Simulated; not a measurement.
# Calculated with an electronic-structure code: MoRh3, settings compared

input.yaml:

```yaml
crystal:
  lattice:
    - [2.772706, 4.802464, 0.0]
    - [-2.772706, 4.802464, 0.0]
    - [0.0, 0.0, 4.421288]
  atoms:
    - { symbol: Mo, position: [0.3333, 0.3334, 0.25] }
    - { symbol: Mo, position: [0.6666, 0.6667, 0.75] }
    - { symbol: Rh, position: [0.833, 0.833, 0.25] }
    - { symbol: Rh, position: [0.167, 0.666, 0.75] }
    - { symbol: Rh, position: [0.334, 0.833, 0.25] }
    - { symbol: Rh, position: [0.167, 0.167, 0.75] }
    - { symbol: Rh, position: [0.833, 0.334, 0.25] }
    - { symbol: Rh, position: [0.666, 0.167, 0.75] }
  symmetry: { tolerance: 0.0003 }
kpoints:
  mp_grid: { grid: [4, 4, 4], shift: [0, 0, 0] }
magnetization:
  spin_polarized: false
scf:
  occupations: { method: fermi_dirac }
hamiltonian:
  pseudopotentials: { kind: paw }
  xc: pbe
basis:
  ecutwfc: 420
output:
  forces: true
  stress: true
  eigenvalues: true
```

Run with:

```bash
dft run input.yaml --threads 1 --pin off --max-ram 2560MiB --backend cpu --events-out ev --progress --plain --runs-dir out
```

Origin of the cell: a database entry, scaled a little.

The smearing width isn't typed, so it takes its default of 0.1 eV.

Output of this run (shortened):

```
Warning: the atoms were moved onto the symmetric positions of the space group found under crystal.symmetry.tolerance 3.0e-4 (fractional; no operation is sought that the atoms, as they stand i […]
Pseudopotentials: kind: paw
Pseudopotential: Mo, paw, valence charge 14, recommended cutoff 420 eV (normal), Mo.paw
Pseudopotential: Rh, paw, valence charge 17, recommended cutoff 420 eV (normal), Rh.paw
Functional definition: PBE
  exchange = pbe_x(kappa = kappa, mu = beta*pi^2/3)
  correlation = pbe_c(beta = beta)
Crystal: 8 atoms, lattice volume = 117.746 Å³
Basis set: ecut = 420 eV, 2307 PW (Γ), exchange–correlation on 80×80×60 points (8 copies of the dense FFT grid, shifted against one another)
Bands: 78, of which v1, the nominal top of the filled ones, is band 65 counted from 1 (64 counted from 0)
Symmetry: 24 space group operations
Space group: P63/mmc (ITA 194), of the structure as read, at distance tolerance 1.5e-3 Å
[… 5 lines left out …]
Initial density: superposition of atomic densities (neutral atoms: chi_scale 0, normalization atom), corrected by the library's trained network
Functional: x = pbe(κ = 0.804, μ = 0.219515), c = pbe(β = 0.066725)
SCF iter   1: F=—  HF=-48331.496059 eV  Δρ=6.44e-3  dr2=1.50e-2
SCF iter   2: F=—  HF=-48331.505564 eV  Δρ=3.63e-3  dr2=4.73e-3
SCF iter   3: F=—  HF=-48331.507754 eV  Δρ=4.69e-4  dr2=2.37e-4
SCF iter   4: F=—  HF=-48331.507768 eV  Δρ=1.42e-4  dr2=1.56e-5
SCF iter   5: F=—  HF=-48331.507826 eV  Δρ=3.46e-5  dr2=1.07e-6
SCF iter   6: F=-48331.507826 eV  HF=-48331.507826 eV  Δρ=6.81e-6  dr2=5.21e-8
SCF 1 converged in 6 iterations: F = -48331.507826 eV  dr2 = 5.21e-8
SCF converged after 6 iterations
Free energy (F): -48331.507826 eV
Harris-Foulkes:  -48331.507826 eV  (|F-HF|=1.93e-8)
Internal energy: -48331.284848 eV  (E = F + TS)
E sigma→0 (E₀):  -48331.396337 eV
Entropy (-TS):   -0.222977 eV (-27.872 meV/atom)
Fermi energy:    21.162926 eV
--- Per-component energies (eV) ---
  E_band       = -743.715787
  E_kinetic    = 4311.190846
  E_local      = -11480.534171  (includes V_loc(G=0)·N_el)
  E_nonlocal   = 2407.512534
  E_hartree    = 4027.923358
  E_xc         = -1696.318180
  E_vxc        = -2126.642494  (∫ρ·V_xc dr)
  E_paw        = -27921.508967  (= ΣΔE_a)
  E_vpaw       = -1911.092929  (= ΣTr[D̂ρ^β])
  E_aug_tail   = 0.005302  (compensation charges beyond the density's cutoff)
  E_ewald      = -17979.555571
  E_smearing   = -0.222977  (= −TS)
  Σ components = -48331.507826   (vs F -48331.507826, Δ=0.00e0)
--- Forces (eV/Å), atoms counted from 1 ---
  atom   1  Mo    -0.000000    -0.000000     0.000000
  atom   2  Mo    -0.000000     0.000000     0.000000
  atom   3  Rh     0.000000    -0.034895     0.000000
  atom   4  Rh     0.030220    -0.017447     0.000000
  atom   5  Rh     0.030220     0.017447     0.000000
  atom   6  Rh     0.000000     0.034895     0.000000
  atom   7  Rh    -0.030220     0.017447     0.000000
  atom   8  Rh    -0.030220    -0.017447     0.000000
  max |Σ_I F_I| component: 2.08e-17 eV/Å
--- Stress (GPa, compression-positive) ---
       -7.069775      -0.000000       0.000000
        0.000000      -7.069775       0.000000
        0.000000       0.000000      -8.037016
  P = ⅓ Tr σ = -7.3922 GPa (-73.922 kbar)
```

The same input was run again with these changes:

1. `kpoints.mp_grid.grid` [4, 4, 4] → [2, 2, 2]
2. `hamiltonian.dispersion` default → d4; `crystal.symmetry` { tolerance: 0.0003 } → { detect: false }; `kpoints.mp_grid.grid` [4, 4, 4] → [5, 5, 5]
3. `scf.convergence.dr2_threshold` default → 1.0e-09; `scf.eigensolver.kind` default → davidson
4. `basis.xc_grid` default → 1; `scf.eigensolver.kind` default → davidson; `basis.precision` default → f64; `scf.convergence.dr2_threshold` default → 1.0e-11

```csv
run,end,SCF iterations,P (GPa),max force component (eV/Å),moment (μB),ΔE(σ→0) (meV/atom)
base,converged,6,-7.39,0.035,–,0
1,converged,7,-8.39,0.098,–,-69.58
2,converged,7,-14.91,0.011,–,–
3,converged,8,-7.39,0.035,–,0.00
4,converged,10,-7.39,0.035,–,0.00
```

Energies are compared only where functional, datasets, charge and starting cell are the same.

Not properties of the system: run 1 (too coarse or loose: `kpoints.mp_grid.grid` = [2, 2, 2]).

Caveats of the base run: no moments, though an odd count or open d shells may carry them; the k mesh is coarse if the cell is a metal.

The base run took 4.8 s on 1 thread of Intel(R) Xeon(R) Platinum 8259CL CPU @ 2.50GHz (Skylake/Cascade Lake) (shared host), peak memory 0.49 GiB, from the program's own first density.
